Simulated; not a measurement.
All-electron card of SrGaSnH

```
CELL_PARAMETERS angstrom
4.48290 0.00000 0.00000
-2.24145 3.88231 0.00000
0.00000 0.00000 5.19120
ATOMIC_POSITIONS crystal
Sr 0.00000 0.00000 0.00000
Ga 0.66667 0.33333 0.60060
Sn 0.33333 0.66667 0.45210
H 0.66667 0.33333 0.93660
```

Atom numbers follow the list: Sr1, Ga2, Sn3, H4.

The cell comes from COD entry 4124022, which wasn't checked; take it as a given geometry.

Spin–orbit coupling is left out, though it moves levels of the heavy atoms by tenths of an eV or more.

Methods: DFT, LDA, all-electron LAPW, scalar-relativistic; DFT, LDA, PAW with the program's default frozen-core files, scalar-relativistic; DFT, LDA, all-electron PAW with datasets made for the crystal, scalar-relativistic.

For LAPW: a Γ-centred 7×7×5 k mesh, Fermi–Dirac smearing of 0.03 eV, basis error target 1 meV/atom, no spin polarisation. PAW takes a cutoff of 420 eV at this cell (files made with PBE, cores remade for this functional). The crystal-made all-electron datasets (AE datasets) take a cutoff of 360 eV at this cell. The runs share mesh, smearing and spin set-up. Values come from LAPW unless marked.

Spin–orbit coupling is left out, which moves gradients at and beside heavy atoms by some per cent and at worst by a factor of two.

| Item | Value |
| --- | --- |
| Band gap | 0.24 eV, direct at A (0, 0, 0.5) (so small a gap may close at points that the mesh and path miss) |
| Pressure at this cell | -3.96 GPa |
| Löwdin charges (with 0.24 e of the cell spilling out of the atomic basis, so their sizes and signs hang on that basis) | Sr1 1.72, Ga2 -0.62, Sn3 -0.61, H4 -0.25 e |
| Field gradients Vzz (crystal-made datasets) | Sr1 2.60 (η = 0.00), Ga2 3.11 (η = 0.00), Sn3 -10.59 (η = 0.00), H4 0.36 (η = 0.00) in 10²¹ V/m² |
| Stress xx, yy, zz (compression positive) | -4.11, -4.11, -3.64 GPa |
| Volume per atom | 22.59 Å³ |

**Question.** Give the computed value. Bader charges (from the PAW run).

**Answer.** Sr1 +1.33, Ga2 -0.09, Sn3 -0.70, H4 -0.53 e.

**Question.** Largest force: what does the calculation give?

**Answer.** 0.0037 Ry/bohr on Sn3.

Time and hardware: 3 timed runs behind this (inputs of 4 atoms) took 30 to 62 s of wall time each, on one thread of Intel Xeon 6975P-C (Granite Rapids). Launch command: `dft run input.yaml --threads 1 --pin off --max-ram 4096MiB --backend cpu --events-out ev --progress --plain --runs-dir out`. The hosts were shared, and the program was a development build.
